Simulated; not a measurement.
## What is wrong with this input? (CoSn2)

Someone meant to compute CoSn2 with PBE, plane waves and PAW and wrote this input.

```yaml
crystal:
  lattice:
    - [-3.1825, 3.1825, 2.7285]
    - [3.1825, -3.1825, 2.7285]
    - [3.1825, 3.1825, -2.7285]
  atoms:
    - { symbol: Co, position: [0.25, 0.25, 0.0] }
    - { symbol: Co, position: [0.75, 0.75, 0.0] }
    - { symbol: Sn, position: [0.658, 0.158, 0.816] }
    - { symbol: Sn, position: [0.158, 0.342, 0.5] }
    - { symbol: Sn, position: [0.342, 0.842, 0.184] }
    - { symbol: Sn, position: [0.842, 0.658, 0.5] }
basis:
  ecutwfc: 420
kpoints:
  mp_grid: { grid: [8, 8, 8] }
hamiltonian:
  xc: pbe
scf:
  occupations: { method: gaussian, width: 0.1 }
  max_iter: 2
  convergence: { accept_max_iter: true }
  initial_density: { chi_scale: 0, normalization: atom }
output:
  forces: true
  stress: true
  eigenvalues: true
```

Command:

```bash
dft run input.yaml --threads 1 --pin off --max-ram 2560MiB --backend cpu --events-out ev --progress --plain --runs-dir out
```

The program printed (HF is the Harris–Foulkes energy, dr2 the density residual in eV):

```text
Warning: output.stress: scf.convergence.accept_max_iter lets an SCF close with its threshold on dr2 unmet. What such a close leaves in the stress no threshold then bounds, and a free energy that looks settled does not show it. To mend it, remove scf.convergence.accept_max_iter
Pseudopotential: Co, paw, valence charge 17, recommended cutoff 420 eV (normal)
Pseudopotential: Sn, paw, valence charge 14, recommended cutoff 420 eV (normal)
Crystal: 6 atoms, lattice volume = 110.540 Å³
Basis set: ecut = 420 eV, 2169 PW (Γ), exchange–correlation on 72×72×72 points (8 copies of the dense FFT grid, shifted against one another)
Bands: 54, of which v1, the nominal top of the filled ones, is band 45 counted from 1 (44 counted from 0)
Symmetry: 16 space group operations
Space group: I4/mcm (ITA 140), of the structure as read, at distance tolerance 4.8e-5 Å
k-points: 59 of 512
Initial density: superposition of atomic densities
SCF iter   1: HF=-34355.244102 eV  Δρ=2.20e-1  dr2=5.92e1
SCF iter   2: F=-34345.609565 eV  HF=-34350.537920 eV  Δρ=4.14e-2  dr2=5.63e0
stopped at the declared iteration budget: scf.max_iter = 2 spent with dr2 = 5.6e0 eV against the standard gate 1.0e-7 eV (scf.convergence.accept_max_iter; the run is reported unconverged — every observable carries the unconverged density's error)
SCF 1 stopped at its iteration budget after 2 iterations (unconverged): F = -34345.609565 eV  dr2 = 5.63e0
SCF stopped at the declared iteration budget after 2 iterations (unconverged)
Free energy (F): -34345.609565 eV
E sigma→0 (E₀):  -34345.600701 eV
Entropy (-TS):   -0.017726 eV (-2.954 meV/atom)
Fermi energy:    14.550860 eV
--- Forces (eV/Å), atoms counted from 1 ---
  atom   1  Co     0.00000000    -0.00000000    -0.00000000
  atom   2  Co     0.00000000     0.00000000     0.00000000
  atom   3  Sn     0.73475966     0.73475966     0.00000000
  atom   4  Sn    -0.73475966     0.73475966    -0.00000000
  atom   5  Sn    -0.73475966    -0.73475966    -0.00000000
  atom   6  Sn     0.73475966    -0.73475966     0.00000000
--- Stress (GPa, compression-positive) ---
        1.223978       0.000000       0.000000
        0.000000       1.223978      -0.000000
        0.000000      -0.000000       4.483594
  P = ⅓ Tr σ = 2.3105 GPa (23.105 kbar)
```

**Question.** Why did this happen?

**Answer.** The fault is an unconverged density accepted at the iteration limit. The numbers come from a density that isn't self-consistent. The cure is a higher limit and no acceptance.

Mended input, as a difference (which also takes the starting density of the reference run):

```diff
 scf:
-  max_iter: 2
-  convergence: { accept_max_iter: true }
-  initial_density: { chi_scale: 0, normalization: atom }
```

With the mended input the run converges and gives a pressure of 1.00 GPa, a largest force of 0.855 eV/Å, no gap.

The mended run took 12 s on 1 thread of Intel(R) Xeon(R) 6975P-C (Granite Rapids), on a shared host, peak memory 0.56 GiB.